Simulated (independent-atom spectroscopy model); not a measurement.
# Simulated characterisation of Ti₂Be₁₇

Density 2.474 g/cm³ (from a DFT-relaxed cell); formula mass 249 g/mol; mass fractions Ti 38.5 %, Be 61.5 %.

**Neutron scattering length density.** Calculated from tabulated bound coherent scattering lengths (real part) and cross sections, with absorption scaled as 1/v; nuclear scattering only.

Wavelength 4 Å.

| Quantity | Value |
| --- | --- |
| Scattering length density | 7.52 × 10⁻⁶ Å⁻² |
| Critical q | 0.0194 Å⁻¹ |
| Absorption coefficient | 0.164 cm⁻¹ |
| Incoherent coefficient | 0.0345 cm⁻¹ |
| N × coherent cross section (no crystal structure) | 0.794 cm⁻¹ |
| 1/e length, absorption and incoherent | 50.4 mm |
| X-ray scattering length density at Cu Kα (rₑNΣf₁, Henke) | 19.0 × 10⁻⁶ Å⁻² |

**Ion backscattering.** Calculated for a thin film: kinematic factor at the mean atomic weight, Rutherford cross section in the laboratory frame with L'Ecuyer screening, area = atoms × cross section. Energy loss, isotope splitting and nuclear resonances are left out, resolution is ideal, and atoms about as light as the ion give no peak.

Conditions: 1.5 MeV ⁴He ions, scattering angle 160°.

```
energy (keV)  assignment  relative intensity  kinematic factor  cross section (b/sr)
         235          Be                18.9            0.1564                0.0258
        1084          Ti               100.0            0.7224                  1.16
```
